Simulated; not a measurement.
**Ta2C: a Ta atom hops into a vacancy**

One Ta atom is taken out of a 2×2×2 supercell of Ta2C. How high is the barrier for its neighbour Ta12, 3.05 Å away, to move into the hole? The program relaxes both ends, then the band.

All numbers below are computed with an electronic-structure code (DFT PBE, plane waves, PAW, scalar-relativistic, no spin polarisation).

### 1 Starting point

The cell holds 23 atoms (C8Ta15): a = 6.185 Å, b = 6.185 Å, c = 9.849 Å, α = 90.00°, β = 90.00°, γ = 120.00°.

The empty site lies at (1.55, 0.88, -1.22) Å, and Ta12 starts at (3.12, 1.77, 1.25) Å. All atoms were shaken by about 0.02 Å to break the symmetry.

Its coordinates follow in the input file.

### 2 Nudged elastic band

crystal.atoms is the first end and neb.final_atoms the second, which differs in Ta12 alone.

input.yaml

```yaml
crystal:
  lattice:
    - [6.184583, 5.7e-07, 0.0]
    - [-3.09229, 5.35600685, 0.0]
    - [0.0, 0.0, 9.849452]
  atoms:
    - { symbol: Ta, position: [0.1655946, 0.33544409, 0.12907332] }
    - { symbol: Ta, position: [0.33324048, 0.16056926, 0.37429064] }
    - { symbol: C, position: [-0.00123772, -0.00401277, -0.00182995] }
    - { symbol: Ta, position: [0.16766754, 0.33385765, 0.62585669] }
    - { symbol: C, position: [0.0054477, 0.00182119, 0.49748163] }
    - { symbol: Ta, position: [0.16985011, 0.83948648, 0.12954785] }
    - { symbol: Ta, position: [0.33263149, 0.66562453, 0.37346296] }
    - { symbol: C, position: [0.00597463, 0.50359346, 0.00237023] }
    - { symbol: Ta, position: [0.16212346, 0.82687867, 0.62571299] }
    - { symbol: Ta, position: [0.32396333, 0.66302376, 0.87483918] }
    - { symbol: C, position: [0.0011647, 0.50309554, 0.49972572] }
    - { symbol: Ta, position: [0.66919755, 0.32986305, 0.12701091] }
    - { symbol: Ta, position: [0.83495196, 0.16441599, 0.37307705] }
    - { symbol: C, position: [0.49561033, -0.0053578, -0.00070963] }
    - { symbol: Ta, position: [0.66199805, 0.32632507, 0.62487859] }
    - { symbol: Ta, position: [0.83622977, 0.1664375, 0.87676467] }
    - { symbol: C, position: [0.50376296, -0.00102302, 0.49962739] }
    - { symbol: Ta, position: [0.67049909, 0.83070145, 0.12494072] }
    - { symbol: Ta, position: [0.83259346, 0.66769968, 0.37309348] }
    - { symbol: C, position: [0.49770052, 0.50073364, -0.0012324] }
    - { symbol: Ta, position: [0.66937843, 0.82985249, 0.62426282] }
    - { symbol: Ta, position: [0.84047241, 0.66478682, 0.87737421] }
    - { symbol: C, position: [0.49809005, 0.49656188, 0.50348974] }
kpoints:
  mp_grid: { grid: [3, 3, 2] }
magnetization:
  spin_polarized: false
scf:
  occupations: { method: cold, width: 0.15 }
hamiltonian:
  pseudopotentials: { kind: paw }
  xc: pbe
basis:
  ecutwfc: 420
neb:
  images: 3
  relax_end_points: true
  climbing: true
  f_tol: 0.05
  max_iterations: 40
  order_check: false
  final_atoms:
    - { symbol: Ta, position: [0.1655946, 0.33544409, 0.12907332] }
    - { symbol: Ta, position: [0.33324048, 0.16056926, 0.37429064] }
    - { symbol: C, position: [-0.00123772, -0.00401277, -0.00182995] }
    - { symbol: Ta, position: [0.16766754, 0.33385765, 0.62585669] }
    - { symbol: C, position: [0.0054477, 0.00182119, 0.49748163] }
    - { symbol: Ta, position: [0.16985011, 0.83948648, 0.12954785] }
    - { symbol: Ta, position: [0.33263149, 0.66562453, 0.37346296] }
    - { symbol: C, position: [0.00597463, 0.50359346, 0.00237023] }
    - { symbol: Ta, position: [0.16212346, 0.82687867, 0.62571299] }
    - { symbol: Ta, position: [0.32396333, 0.66302376, 0.87483918] }
    - { symbol: C, position: [0.0011647, 0.50309554, 0.49972572] }
    - { symbol: Ta, position: [0.33338515, 0.16502604, -0.12337106] }
    - { symbol: Ta, position: [0.83495196, 0.16441599, 0.37307705] }
    - { symbol: C, position: [0.49561033, -0.0053578, -0.00070963] }
    - { symbol: Ta, position: [0.66199805, 0.32632507, 0.62487859] }
    - { symbol: Ta, position: [0.83622977, 0.1664375, 0.87676467] }
    - { symbol: C, position: [0.50376296, -0.00102302, 0.49962739] }
    - { symbol: Ta, position: [0.67049909, 0.83070145, 0.12494072] }
    - { symbol: Ta, position: [0.83259346, 0.66769968, 0.37309348] }
    - { symbol: C, position: [0.49770052, 0.50073364, -0.0012324] }
    - { symbol: Ta, position: [0.66937843, 0.82985249, 0.62426282] }
    - { symbol: Ta, position: [0.84047241, 0.66478682, 0.87737421] }
    - { symbol: C, position: [0.49809005, 0.49656188, 0.50348974] }
```

Launch:

```sh
$ dft run input.yaml --threads 4 --pin off --max-ram 8192MiB --backend cpu --events-out ev --progress --plain --runs-dir out
```

Before running it: what results should come out? Wanted: relaxation of the ends; barrier forwards; barrier backwards; second end relative to first; highest image.

The runs gave:

| quantity | value |
| --- | --- |
| relaxation of the ends | 0.675 eV lower, moves up to 0.10 Å; 0.483 eV lower, moves up to 0.10 Å |
| barrier forwards | 6.44 eV |
| barrier backwards | 6.44 eV |
| second end relative to first | 0.000 eV |
| highest image | 2 of 0 to 4, climbing |
| band iterations | 6 |

What this shows: Along this path the system climbs 6.44 eV from the first end (249 kT at 300 K); with a typical attempt rate of 10^13 per second that is roughly 10^-95 events a second. The ends differ by 1 meV at most. The input switches the test of curvatures off, so the top was not shown to be a first-order saddle. The cell of 23 atoms is small, so the barrier is not converged with size.

Timing: the run behind this (23 atoms in its input) needed 6.6 min (wall time) on 4 threads of Arm Neoverse V2, with a peak memory of 2.2 GiB. The host was shared with other jobs. The program was a development build.
